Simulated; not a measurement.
Cs₂Se: strain energy, fitted

Cs₂Se, Fm-3m, a = 8.289 Å. The structure is a Materials Project entry; whether it is the stable form wasn't checked. The program: PBEsol, PAW, 420 eV, Γ-centred 6×6×2 mesh on 9 atoms, Gaussian smearing 0.02 eV; no spin polarisation. Series: shear of c along a, cell held, atoms relaxed; x is the strain in per cent (engineering shear). The axes a, b, c are those of the computed cell (5.862, 5.862, 14.353 Å), along [1 0 -1], [-1 1 0], [1 1 1] of the cell named above. y is the free energy over the unstrained cell, V0 = 47.459 Å³/atom. Symmetry makes y even in x.

| x (%) | y (meV/atom) |
| --- | --- |
| 0.0 | 0.00 |
| 1.5 | 0.22 |
| 3.0 | 0.83 |
| 4.5 | 1.87 |
| 6.0 | ? |

Q: Fit y = c2 x² + c4 x⁴ to the other rows, turn c2 into a modulus, and predict the missing energy.

A: Least squares on the rows shown. y = 0.09302 x² − 3.518×10⁻⁵ x⁴. In eV per unit strain² c2 is 0.9302; this is the shear stiffness (E = ½ C V0 γ²): 2 × 0.9302 × 160.2 / (47.459) = 6.3 GPa. At x = 6.0 the fit asked for gives 3.30 meV/atom. The run gave 3.31 meV/atom, so the fit is 0.01 meV/atom too low, within twice the rms miss on the fitted rows (0.007 meV/atom). The form still works here, 33 % of the fitted range beyond its end.

5 further runs of this set didn't finish or converge.

Timing: 6 of the runs behind this (inputs of 9 atoms) needed 39 s to 4.7 min of wall time each (median 71 s), on one thread (processor not recorded). For example: PBEsol single point, 39 s; PBEsol relaxation (4 runs), 56 to 89 s each. This isn't a like-for-like benchmark. The program was a development build.
